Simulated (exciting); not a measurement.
Runs of exciting sodium on SiC (Moissanite 3C). It takes space group F-43m (No. 216, cubic). Conventional cell: a = 4.358 Å, b = 4.358 Å, c = 4.358 Å, α = 90.00°, β = 90.00°, γ = 90.00°. Si (site symmetry -43m) has 4 C at 1.89 Å as nearest neighbours. C (site symmetry -43m) has 4 Si at 1.89 Å as nearest neighbours. 

```csv
task,level,potentials or basis,k mesh,smearing,outputlevel,lmaxapw (and lmaxmat),nempty,valence relativity,exact exchange share,rgkmax,mesh quality,gap on the mesh (eV)
band structure,RPBE+D2,"all-electron LAPW+lo, shipped species files, valence relativity iora*",10 × 10 × 10,gaussian 0.1 eV,high,10,10,iora*,-,6.5,not flagged,1.37
single point,PBE,"all-electron LAPW+lo, shipped species files, valence relativity iora*",10 × 10 × 10,fermi-dirac 0.05 eV,-,10,10,iora*,-,7.5,not flagged,1.36
single point,HSE03,"all-electron LAPW+lo, shipped species files, valence relativity zora",4 × 4 × 4,gaussian 0.005 eV,-,8,30,zora,0.25,6,coarse,(a)
single point,PBEsol,"all-electron LAPW+lo, shipped species files, valence relativity iora*","7 × 7 × 7, shifted",gaussian 0.04 eV,low,10,10,iora*,-,6.5,not flagged,1.48
```

Alike in all rows: no spin polarisation; cell as given.

Problem. Fill in the values left out.

Solution. (a) 2.03.

Caveats: some runs use coarse meshes; the dispersion energy is computed afterwards and isn't part of the total energy (some runs); an odd mesh through Γ misses points on the zone boundary, where band edges often lie (some runs).

Not every run made on this cell is shown here.

Wall-clock times with 2 atoms in the input: PBEsol single point, 17 s on 2 threads; RPBE+D2 band structure, 81 s on one thread; PBE single point, 2.6 min on one thread; HSE03 single point, 17 min on 2 threads. They ran on various AMD EPYC and Arm Neoverse processors. Launch command of the longest: `OMP_NUM_THREADS=2 exciting_smp`. This isn't a like-for-like benchmark. The hosts were shared with other jobs, which can slow a run.
